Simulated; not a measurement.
**CdAg: computed properties**

The calculation used DFT r2SCAN, scalar-relativistic, plane waves, PAW.

Plane waves to 500 eV, a k mesh through Γ of 12×12×12 on the computed 2-atom cell and Gaussian smearing (0.10 eV); no spin polarisation.

The structure is relaxed at this level of theory with its symmetry kept. Whether it is the stable form of this composition wasn't checked.

It takes space group Pm-3m (No. 221, cubic). Conventional cell: a = 3.346 Å, b = 3.346 Å, c = 3.346 Å, α = 90.00°, β = 90.00°, γ = 90.00°. Around Cd (site symmetry m-3m) lie 8 Ag at 2.90 Å. Around Ag (site symmetry m-3m) lie 8 Cd at 2.90 Å.

| Item | Value |
| --- | --- |
| Volume per atom | 18.74 Å³ |
| Formation energy from the elements' standard states (uncorrected) | -0.063 eV/atom |
| Generalised Kohn–Sham band gap | none (metal) |
| Density of states at the Fermi level | 0.50 states/eV per cell |
| Bulk modulus | 87 GPa |
| Its pressure derivative | 5.7 |
| Bader charges (e) | Cd (1 in the cell) 0.24, Ag (1 in the cell) -0.24 |

Time and hardware: 11 of the runs behind this needed 5.8 to 35 s of wall time each (median 7.9 s), on one thread of Arm Neoverse V2 (where recorded). Some hosts were shared, and the program was a development build.
